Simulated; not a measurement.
A run of the program is set up as follows.

The input input.yaml:

```yaml
crystal:
  lattice:
    - [2.2698330372, 1.3104887151, 7.4013705548]
    - [-2.2698330372, 1.3104887151, 7.4013705548]
    - [0.0, -2.6209774301, 7.4013705548]
  atoms:
    - { symbol: Sb, position: [0.624691, 0.624691, 0.624691] }
    - { symbol: In, position: [0.495133, 0.495133, 0.495133] }
    - { symbol: In, position: [0.004911, 0.004911, 0.004911] }
    - { symbol: As, position: [0.125265, 0.125265, 0.125265] }
kpoints:
  mp_grid: { grid: [7, 7, 7] }
  band_path:
    path:
      - [0.0, 0.0, 0.0]
      - [0.5, 0.0, 0.0]
      - [0.5, 0.1875668943, -0.1875668943]
    npoints: 12
scf:
  occupations: { method: fermi_dirac, width: 0.05 }
hamiltonian:
  xc: pbesol
  pseudopotentials: { kind: all_electron, lapw: { basis_error: 0.002 } }
output:
  forces: true
  stress: true
  eigenvalues: true
```

Potentials or basis: all-electron LAPW, scalar-relativistic.

The run is started by

```bash
$ dft run input.yaml --threads 2 --pin off --max-ram 8192MiB --backend cpu --events-out ev --progress --plain --runs-dir out
```

Question: Estimate the pressure.

Answer: -2.2 GPa.

Question: Estimate the largest force.

Answer: 0.027 eV/Å.

Question: Estimate the band gap along the path.

Answer: None (metal or under the smearing width).

Forces in eV/Å, atoms in the order of the input:
```
Sb   0.000  0.000 -0.007
In   0.000  0.000  0.027
In   0.000  0.000 -0.020
As   0.000  0.000 -0.001
```

Caveat: spin-orbit coupling is left out, which moves the levels of the heavy elements.

Timing: the PBEsol band structure behind this (4 atoms in its input) took 1.7 min of wall time on 2 threads of AMD EPYC 7R43 (Zen 3), with a peak memory of 0.68 GiB. The host was shared, and the program was a development build.
